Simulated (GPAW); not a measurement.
Pt:

```
CELL_PARAMETERS angstrom
-1.58422 1.58422 1.58422
1.58422 -1.58422 1.58422
1.58422 1.58422 -1.58422
ATOMIC_POSITIONS crystal
Pt 0.00000 0.00000 0.00000
```

This isn't the form of Pt at room conditions, which is fcc.

```yaml
Program: GPAW 26.7.0
Task: relaxation of cell and atoms
Functional: PBEsol
Potentials_or_basis: PAW data sets generated in the run's folder for this functional
Cutoff: 600 eV
Basis: pw
k_mesh: 12 × 12 × 12
Occupations: fermi-dirac, width 0.05 eV
Spin: no spin polarisation
```

At the start: pressure -11.5 GPa; volume 15.90 Å³/atom.

Problem. How do energy, volume and symmetry change on relaxing?

Solution. Over 3 steps the energy falls by 27.9 meV/atom and the volume is 15.17 Å³/atom (-4.6 %); space group Im-3m (No. 229, to 0.05 Å).

The path:
| step | energy change (eV) | largest force (eV/Å) | pressure (GPa) | volume (Å³) |
| --- | --- | --- | --- | --- |
| 1 | 0.0000 | 0.0000 | -11.47 | 15.90 |
| 2 | -0.0279 | 0.0000 | 0.36 | 15.15 |
| 3 | -0.0279 | 0.0000 | -0.03 | 15.17 |

Final structure:
```
Pt
1.0
    -1.55938    1.55938    1.55938
     1.55938   -1.55938    1.55938
     1.55938    1.55938   -1.55938
Pt
1
Direct
  0.00000 0.00000 0.00000
```

Caveat: the real-space grid changes only in steps as the cell moves.

Time and hardware: the PBEsol cell relaxation behind this took 28 s (wall time) on one thread of Arm Neoverse V2. The host was shared with other jobs.
